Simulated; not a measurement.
One structure type (Fm-3m), one member withheld

Method: DFT, r2SCAN, all-electron LAPW, scalar-relativistic.

All cells have space group Fm-3m and are held fixed (conventional cell and sites). Prototypes and MP cells are computed structures that needn't be known or stable phases of these compounds. Gaps are the smallest over the k mesh and a high-symmetry path; Bader charges come from PAW runs of the same cells. Semilocal functionals give too small gaps and can close them; gaps under 0.4 eV may also close off the mesh.

No spin–orbit coupling, which matters for the heavy atoms here.

LiBr: a = 5.45 Å, b = 5.45 Å, c = 5.45 Å; Li 4a (0.000 0.000 0.000), Br 4b (0.500 0.000 0.000); 10×10×10 mesh, smearing 0.03 eV, MP-relaxed cell mp-23259
AgBr: a = 5.78 Å, b = 5.78 Å, c = 5.78 Å; Ag 4a (0.000 0.000 0.000), Br 4b (0.500 0.000 0.000); 7×7×7 mesh, smearing 0.02 eV, MP-relaxed cell mp-23231
TlBr: a = 6.68 Å, b = 6.68 Å, c = 6.68 Å; Tl 4a (0.000 0.000 0.000), Br 4b (0.500 0.000 0.000); 6×6×6 mesh, smearing 0.02 eV, MP-relaxed cell mp-568560

```csv
compound,P (GPa),gap (eV),Bader charges (e)
LiBr,0.5,5.97,"Li +0.91, Br -0.91"
TlBr,0.0,2.51,"Tl +0.68, Br -0.68"
```

Task: Predict the row of AgBr (its pressure aside) (no spin polarisation).

Result: Gap (eV): 1.30, Bader charges (e): Ag +0.54, Br -0.54.

Cost: 6 timed runs behind this (inputs of 2 atoms) took 11 to 30 s of wall time each (median 18 s), on one thread of Arm Neoverse N1 or Arm Neoverse V2 (where recorded). Launch command of the longest: `dft run input.yaml --threads 1 --pin off --max-ram 2048MiB --backend cpu --events-out ev --progress --plain --runs-dir out`. Some hosts were shared, so the times are rough. The program was a development build.
